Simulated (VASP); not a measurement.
Te2Pd (Merenskyite):

```
CELL_PARAMETERS angstrom
3.93079 0.00000 0.00000
-1.96540 3.40417 0.00000
0.00000 0.00000 4.92615
ATOMIC_POSITIONS crystal
Te 0.33333 0.66667 0.26768
Te 0.66667 0.33333 0.73232
Pd 0.00000 0.00000 0.00000
```

The cell isn't the ideal one: a relaxed cell with its volume scaled by 0.94.

| Item | Value |
| --- | --- |
| Program | VASP 6.6.1 |
| Task | relaxation of shape and atoms at fixed volume |
| Functional | LDA |
| Potentials or basis | VASP PAW LDA potentials, release 64 (Te, Pd) |
| Cutoff | 600 eV |
| k mesh | 12 × 12 × 7 |
| Occupations | methfessel-paxton, width 0.1 eV |
| Spin | no spin polarisation |

At the start: pressure 7.4 GPa; volume 21.97 Å³/atom.

Problem. Where does the relaxation end?

Solution. Over 3 steps the energy falls by 8.0 meV/atom; space group P-3m1 (No. 164, to 0.05 Å).

The path:
| step | energy change (eV) | largest force (eV/Å) | pressure (GPa) |
| --- | --- | --- | --- |
| 1 | 0.0000 | 0.5009 | 7.37 |
| 2 | -0.0199 | 0.2116 | 6.25 |
| 3 | -0.0240 | 0.0029 | 5.55 |

Final structure:
```
Te Pd
1.0
     3.95183    0.00000    0.00000
    -1.97591    3.42238    0.00000
     0.00000    0.00000    4.87385
Te Pd
2 1
Direct
  0.33333 0.66667 0.27608
  0.66667 0.33333 0.72393
  0.00000 0.00000 0.00000
```

The LDA relaxation behind this (3 atoms in its input) took 93 s of wall time on one MPI rank of Intel Xeon 6975P-C (Granite Rapids). The command was `mpirun -np 1 vasp_std > vasp.out`. The host was shared with other jobs.
